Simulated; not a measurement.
# NaAg2: frozen-core PAW against all-electron methods

```
Na Ag
1.0
     0.00000    3.96150    3.96150
     3.96150    0.00000    3.96150
     3.96150    3.96150    0.00000
Na Ag
2 4
Direct
  0.50000 0.50000 0.50000
  0.75000 0.75000 0.75000
  0.12500 0.12500 0.12500
  0.62500 0.12500 0.12500
  0.12500 0.12500 0.62500
  0.12500 0.62500 0.12500
```

Atom numbers follow the list: Na1, Na2, Ag3, Ag4, Ag5, Ag6.

The cell is COD entry 1509675, as deposited and not checked against the literature; nothing was relaxed.

Levels of theory: DFT, PBE, PAW with the program's default frozen-core files, scalar-relativistic; DFT, PBE, all-electron PAW with datasets made for the crystal, scalar-relativistic; DFT, PBE, all-electron LAPW, scalar-relativistic.

For PAW: a Γ-centred 7×7×7 k mesh, Fermi–Dirac smearing of 0.03 eV, cutoff 420 eV, no spin polarisation. The crystal-made all-electron datasets (AE datasets) take a cutoff of 260 eV at this cell. LAPW targets a basis error of 1 meV/atom. The runs share mesh, smearing and spin set-up. Plane-wave (PAW) pressures include the program's estimate of the Pulay term.

Stress and pressure are positive in compression.

No spin–orbit coupling: at heavy atoms the gradients can be off by tens of per cent for that reason.

In a metal, gradients converge slowly with the k mesh: the values move by tens of per cent from one mesh to another, at times in sign, so only the comparison on one mesh counts.

Levels count from the Fermi level.

```csv
quantity,PAW,AE datasets,LAPW
pressure (GPa),1.87,1.88,1.88
highest filled level at Γ (eV),-2.728,-2.729,-2.729
lowest empty level at Γ (eV),0.589,0.588,0.588
highest filled level at K (eV),-1.548,-1.549,-1.549
lowest empty level at K (eV),0.469,0.470,0.470
highest filled level at W (eV),-1.202,-1.202,-1.202
lowest empty level at W (eV),3.027,3.028,3.028
field gradient Vzz at Ag3 (10²¹ V/m²),-11.39,-11.40,–
```

PAW's pressure differs from the LAPW value by about 0.01 GPa or less. Datasets made for the crystal and LAPW share parts of one code, so their agreement isn't an independent check.

Cost: 3 timed runs behind this (inputs of 6 atoms) took 16 to 34 s of wall time each, on 2 threads of Intel Xeon Platinum 8488C (Sapphire Rapids). Launch command: `dft run input.yaml --threads 2 --pin off --max-ram 6144MiB --backend cpu --events-out ev --progress --plain --runs-dir out`. The hosts were shared with other jobs. The program was a development build.
